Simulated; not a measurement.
Could Sc₂Al exist in this structure?

Plane-wave DFT with scalar-relativistic PAW potentials. The crystal relaxes under PBE to P6_3/mmc with a = 4.899 Å, c = 6.160 Å, 21.34 Å³/atom. No spin polarisation. Whether it is the stable form of this composition wasn't checked.

```xyz
6
Lattice="4.8987 0.0000 0.0000 -2.4493 4.2424 0.0000 0.0000 0.0000 6.1598" Properties=species:S:1:pos:R:3 pbc="T T T"
Sc    0.0000    0.0000    0.0000
Sc    0.0000    0.0000    3.0799
Sc    0.0000    2.8282    4.6198
Sc    2.4493    1.4141    1.5399
Al    0.0000    2.8282    1.5399
Al    2.4493    1.4141    4.6198
```

Problem. Test it against the elements, against displacements at the zone centre and against strain.

Solution.
- Energy over the elements: -0.350 eV/atom (PBE, standard states in the same functional, gases uncorrected)
- Optical modes at Γ: all 15 real, 92 to 312 cm⁻¹ (LDA, no gap at this level, so no LO-TO term)
- Least eigenvalue of the elastic tensor: 42 GPa (LDA, smearing 0.15 eV on a cell relaxed with it; where the run has no gap this value hangs on mesh and smearing)

It passes all three tests. So it is a local minimum against everything tried and bound against the elements. Modes at other wave vectors, other structures and decomposition into other compounds weren't tested here. The modes and the tensor belong to cells relaxed at their own level (19.96 Å³/atom for the tensor), not to the cell shown; modes and shear constants soften as a cell grows, so the larger cell shown may fail a test that the smaller one passes.

Run times: 7 timed runs behind this took 0.89 s to 8.4 min of wall time each (median 8.8 s), on 1 to 4 threads of Intel Xeon 6975P-C (Granite Rapids) or Intel Xeon Platinum 8259CL (Skylake/Cascade Lake), where recorded. Of these: PBE cell relaxation (6 atoms), 40 s on one thread; LDA phonon run, 7.6 min on 2 threads; LDA elastic-constant run (6 atoms), 8.4 min on 2 threads. This isn't a like-for-like benchmark. Some hosts were shared, and the program was a development build.
